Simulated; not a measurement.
**Review of an SCF result for MnIr**

System: MnIr, a measured crystal structure (space group P4/mmm); the cell holds 2 atoms. The computed pressure is over 10 GPa in size, so the cell is far from the computed equilibrium volume. Source: COD entry 1537920; the sample's temperature and pressure aren't taken into account, and it need not be the stable phase.

Theory: DFT, PBE, PAW, plane waves, scalar-relativistic in a development build ahead of 0.2.0.

```yaml
crystal:
  lattice:
    - [2.72589664, 0.0, 0.0]
    - [0.0, 2.72589664, 0.0]
    - [0.0, 0.0, 3.643]
  atoms:
    - { symbol: Mn, position: [0.5, 0.5, 0.5] }
    - { symbol: Ir, position: [0.0, 0.0, 0.0], spin: 1.0 }
magnetization:
  spin_polarized: true
hamiltonian:
  xc: pbe
  pseudopotentials: { kind: paw }
basis:
  ecutwfc: 420
kpoints:
  mp_grid: { grid: [11, 11, 8] }
scf:
  occupations: { method: gaussian, width: 0.05 }
  lower_state_search: "off"
output:
  forces: true
  stress: true
```

Wall time and machine: 9.3 s on 2 threads of Intel(R) Xeon(R) Platinum 8259CL CPU @ 2.50GHz, with other jobs on the host, peak memory 0.44 GiB.

The end of the output:

```
SCF converged after 27 iterations
Magnetization: -0.0000 μB (16.0000 up, 16.0000 down)
Absolute magnetization: 0.0000 μB (∫|ρ↑−ρ↓|, with the PAW one-centre terms)
Spin contamination: 0.0000 ħ² per cell (⟨S²⟩ above its minimum at these occupations)
Per-site moments (μB) at R_I (Å): [(-8.7428e-6, 1.0939), (3.6309e-7, 1.0939)]
Free energy (F): -15834.240946 eV
Harris-Foulkes:  -15834.240946 eV  (|F-HF|=3.64e-12)
Internal energy: -15834.235823 eV  (E = F + TS)
E sigma→0 (E₀):  -15834.238384 eV
Entropy (-TS):   -0.005123 eV (-2.562 meV/atom)
Fermi energy:    21.108380 eV
--- Forces (eV/Å), atoms counted from 1 ---
  atom   1  Mn     0.00000000    -0.00000000     0.00000000
  atom   2  Ir    -0.00000000    -0.00000000     0.00000000
--- Stress (GPa, compression-positive) ---
      -20.242603       0.000000       0.000000
        0.000000     -20.242603       0.000000
        0.000000       0.000000     -11.346352
  P = ⅓ Tr σ = -17.2772 GPa (-172.772 kbar)
```

With one magnetic atom in the cell its copies can only be parallel; orders in a larger cell may lie lower.

Site moments are taken inside atomic spheres and don't add up to the total.

Question: Would you trust this as the ground state? If a lower solution is known, describe it.

Answer: No. A state 74.1 meV/atom (0.148 eV per cell) lower exists in this cell: spin-polarised on one atom of the cell, site moments Mn1 1.74, Ir2 -0.14 μB, total 1.60 μB per cell, no gap on the k-mesh. It was reached from: parallel moments, default search for lower states [Mn1 4.50, Ir2 1.00 μB]; opposed moments +-, default search for lower states [Mn1 4.50, Ir2 -1.00 μB]. The wrong state matters: the pressure is -10.1 GPa there against -17.3 GPa here. Signs that this run gave and the runs to the lower state didn't: a negative reading of the dielectric operator (it may be a saddle point), a notice that the starting moments were lost. Only collinear orders within this cell were tried; the true ground state may need a larger cell.
